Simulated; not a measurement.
TlI (started from an entry of an open crystallographic database) (r2SCAN+rVV10 geometry), in the program:

```yaml
crystal:
  lattice:
    - [4.18642, 0.00000, 0.00000]
    - [0.00000, 4.18642, 0.00000]
    - [0.00000, 0.00000, 4.18642]
  atoms:
    - { symbol: Tl, position: [0.00000, 0.00000, 0.00000] }
    - { symbol: I, position: [0.50000, 0.50000, 0.50000] }
```

G0W0@r2SCAN with 275 empty bands, a screening cutoff of 140 eV and a 4×4×4 mesh (PAW, contour deformation) gives 2.741 eV over the mesh points, from an r2SCAN gap of 1.975 eV; it sums over 290 bands with 257 plane waves in the screening and a wave cutoff of 500 eV. The G0W0 figures hold for the stated bands, cutoff and mesh and aren't extrapolated. The values are computed, spin-unpolarised, and not measurements.

Question: Estimate the gap with starting point HSE06.

Answer: 2.811 eV (+0.070 eV), from a Kohn-Sham gap of 2.208 eV.

Question: Estimate the gap with frequency model Godby-Needs pole.

Answer: 2.690 eV (-0.051 eV), from a Kohn-Sham gap of 1.975 eV.

Question: Estimate the gap with empty bands 119, screening cutoff 80 eV.

Answer: 2.556 eV (-0.185 eV), from a Kohn-Sham gap of 1.975 eV.

Spin-orbit coupling is left out; in compounds of Pb, Bi, Tl or Hg it can lower a gap by up to about 1 eV, split its edges or invert the bands.

With a shallow d shell on the cation, G0W0 converges slowly in bands and cutoff, so these values are in doubt.

Timing: 4 timed runs behind this (inputs of 2 atoms) took 16 s to 2.4 min of wall time each, on 2 threads of Arm Neoverse V2. Launch command: `dft run input.yaml --threads 2 --pin off --max-ram 3686MiB --backend cpu --events-out ev --progress --plain --runs-dir out`. The hosts were shared, and the program was a development build.
